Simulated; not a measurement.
## Li: equation of state with PBE

Li:

```
CELL_PARAMETERS angstrom
-1.75465 1.75465 1.75465
1.75465 -1.75465 1.75465
1.75465 1.75465 -1.75465
ATOMIC_POSITIONS crystal
Li 0.00000 0.00000 0.00000
```

```json
{"Program": "unnamed code", "Task": "equation of state", "Functional": "PBE", "Potentials or basis": "built-in PAW", "Cutoff": "420 eV", "Density cutoff": "1680 eV", "k mesh": "11 × 11 × 11", "Occupations": "fermi-dirac, width 0.05 eV", "Spin": "no spin polarisation"}
```

The equilibrium volume is 20.24 Å³/atom (rough: see the caveat) and the bulk modulus is 13.9 GPa (rough).

Energy against volume, from the lowest point:
| volume (Å³/atom) | energy (meV/atom) |
| --- | --- |
| 20.312 | 0.00 |
| 20.744 | 0.52 |
| 21.177 | 1.76 |
| 21.609 | 3.66 |
| 22.041 | 6.16 |
| 22.473 | 9.21 |
| 22.905 | 12.76 |

All runs of the series together: 3.6 s on 2 threads of Arm Neoverse V1, on a shared host.

Caveat: the minimum lies near or beyond the end of the volumes run.
